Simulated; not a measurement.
**Be5Pd: competing structures**

Level of theory: DFT PBE, scalar-relativistic, plane waves, PAW. All cells share a 420 eV cutoff and Γ-centred k meshes spaced at most 0.3 Å⁻¹ (0.19 for metals, 2π included).

These are static lattice energies at zero pressure. The comparison covers the computed candidates alone. For metals, differences of a few meV/atom aren't resolved. No run is spin-polarised.

| # | started from | space group | atoms | V (Å³/atom) | ΔE (meV/atom) | gap on mesh (eV) |
| --- | --- | --- | --- | --- | --- | --- |
| 1 | database cell | F-43m (No. 216) | 6 | 8.9 | 0 | 0.00 |
| 2 | CaCu5 type | P6/mmm (No. 191) | 6 | 9.1 | 91 | 0.00 |

The lowest structure: Space group F-43m (No. 216), cubic, a = 5.989 Å. Around Be on Wyckoff site c (1 atom of the primitive cell) lie 12 Be at 2.48 Å and 4 Pd at 2.59 Å; Be on Wyckoff site e (4 atoms of the primitive cell) is coordinated by 6 Be at 2.11–2.12 Å, 3 Be at 2.48 Å and 3 Pd at 2.48 Å; Pd has 16 Be at 2.48–2.59 Å. Its energy against the elements is -0.31 eV/atom. The zero of energy is the lowest elemental structures computed at the same level; no fitted shifts are applied.

Space group F-43m (No. 216). a = 5.989 Å, b = 5.989 Å, c = 5.989 Å, α = 90.00°, β = 90.00°, γ = 90.00°
```json
{"atom": "Be", "site": "4c", "symmetry": "-43m", "x": "0.2500", "y": "0.2500", "z": "0.2500"}
{"atom": "Be", "site": "16e", "symmetry": ".3m", "x": "0.1248", "y": "0.3752", "z": "0.8752"}
{"atom": "Pd", "site": "4a", "symmetry": "-43m", "x": "0.0000", "y": "0.0000", "z": "0.0000"}
```

The second: Space group P6/mmm (No. 191), hexagonal, a = 4.241 Å, c = 3.524 Å. Be on Wyckoff site c (2 atoms of the primitive cell) is coordinated by 6 Be at 2.15 Å, 3 Pd at 2.45 Å and 3 Be at 2.45 Å; Be on Wyckoff site g (3 atoms of the primitive cell) has 8 Be at 2.12–2.15 Å; Pd has 6 Be at 2.45 Å and 12 Be at 2.76 Å.

Run times: 7 of the runs behind this needed 4 to 40 s of wall time each (median 17 s), on 1 to 2 threads of Arm Neoverse V2 or Intel Xeon Platinum 8488C (Sapphire Rapids), where recorded. Launch command of the longest: `dft run input.yaml --threads 1 --pin off --max-ram 2560MiB --backend cpu --events-out ev --progress --plain --runs-dir out`. Some hosts were shared, and the program was a development build.
